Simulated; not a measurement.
# BAsO4: the band gap up the ladder of functionals

One table from this session's results is given with a row withheld; the runs are named, their logs left out.

The runs shown are made with an electronic-structure code. PAW datasets, plane waves. Computed at 0 K without zero-point motion; spin polarisation is off.

### The structure to begin with

The cell was relaxed beforehand with r2SCAN.

It is tetragonal, I-4 (No. 82); a = 4.485 Å, c = 6.813 Å in the conventional setting, 11.42 Å³ an atom. B has 4 O at 1.47 Å; As has 4 O at 1.69 Å; O has 1 B at 1.47 Å and 1 As at 1.69 Å.

The structure in full:

```xyz
6
Lattice="-2.2426 2.2426 3.4066 2.2426 -2.2426 3.4066 2.2426 2.2426 -3.4066" Properties=species:S:1:pos:R:3 pbc="T T T"
B     0.0000    2.2426    1.7033
As    0.0000    0.0000    0.0000
O     0.7085    1.2354    0.9030
O    -1.0071    1.5341    2.5037
O     1.5341    1.0071    4.3096
O     3.2497    0.7085   -0.9030
```

The first run:

The input, input.yaml:

```yaml
crystal:
  lattice:
    - [-2.2425709921, 2.2425709921, 3.4066318683]
    - [2.2425709921, -2.2425709921, 3.4066318683]
    - [2.2425709921, 2.2425709921, -3.4066318683]
  atoms:
    - { symbol: B, position: [0.75, 0.25, 0.5] }
    - { symbol: As, position: [0.0, 0.0, 0.0] }
    - { symbol: O, position: [0.407980319, 0.2904980067, 0.4334188194] }
    - { symbol: O, position: [0.7095019933, 0.1429208127, 0.1174823123] }
    - { symbol: O, position: [0.8570791873, 0.9745614996, 0.5665811806] }
    - { symbol: O, position: [0.0254385004, 0.592019681, 0.8825176877] }
kpoints:
  mp_grid: { grid: [8, 8, 8] }
  band_path:
    path:
      - [[0.0, 0.0, 0.0], [1.76528425998e-18, -1.76528425998e-18, 0.5], [0.25, 0.25, 0.25], [1.123702047202e-17, 0.5, -1.123702047202e-17], [0.0, 0.0, 0.0], [0.5, 0.5, -0.5], [0.3583382957267, 0.6416617042733, -0.3583382957267]]
      - [[-0.3583382957267, 0.3583382957267, 0.3583382957267], [0.0, 0.0, 0.0]]
      - [[1.76528425998e-18, -1.76528425998e-18, 0.5], [-0.2166765914533, 0.2166765914533, 0.5]]
      - [[0.5, 0.5, -0.2166765914533], [0.5, 0.5, -0.5]]
    npoints: 10
hamiltonian:
  xc: pbe
scf:
  occupations: { method: fermi_dirac, width: 0.02 }
  n_extra_bands: 5
output:
  forces: true
  stress: true
  eigenvalues: true
```

Launch:

```sh
dft run input.yaml --threads 2 --pin off --max-ram 20275MiB --backend cpu --events-out ev --progress --plain --runs-dir out
```

Steps of the session up to this table: Band structure with PBE; r2SCAN at the same geometry; HSE06 at the same geometry; PBE+SOC; PBE0 at the same geometry; LDA at the same geometry; DDH-PBE0; r2SCANh.

One table of the session follows, with a row left open; its other results are not shown here.

| level | gap (eV) |
| --- | --- |
| PBE | 4.86 |
| r2SCAN | 5.52 |
| HSE06 | 6.86 |
| PBE+SOC | 4.86 |
| PBE0 | 7.63 |
| LDA | ? |
| DDH-PBE0 | 8.59 |
| r2SCANh | 6.52 |

Estimate the missing values for LDA.

The run gave: gap (eV): 4.69. In the column «gap (eV)» it is the lowest.

Meshes: PBE 8×8×8, r2SCAN 8×8×8, HSE06 4×4×4, PBE+SOC 8×8×8, PBE0 4×4×4, LDA 8×8×8, DDH-PBE0 4×4×4, r2SCANh 4×4×4

The gap runs from 4.69 eV (LDA) to 8.59 eV (DDH-PBE0). PBE reaches 71 % of the HSE06 value, and r2SCAN 80 %. PBE0 lies 0.77 eV above HSE06, which differs from it by screening the long-range exchange.

Caveats from the session: Warnings in the runs' records: stress exchange threshold loose, stress scf threshold loose.

Time and hardware: 8 timed runs behind this (inputs of 6 atoms) took 5.1 s to 1.7 min of wall time each (median 38 s), on 2 threads of AMD EPYC 7R13 (Zen 3), plus one NVIDIA H100 GPU for 5 of the runs. Among them: LDA single point, 5.1 s on 2 threads; PBE band structure, 7.2 s on 2 threads; r2SCAN single point, 12 s on 2 threads; r2SCANh single point, 40 s on one NVIDIA H100 GPU, with 2 threads; HSE06 single point, 56 s on one NVIDIA H100 GPU, with 2 threads; PBE0 single point, 63 s on one NVIDIA H100 GPU, with 2 threads. Each time covers all that its run computed. The hosts were shared with other jobs. The program was a development build.
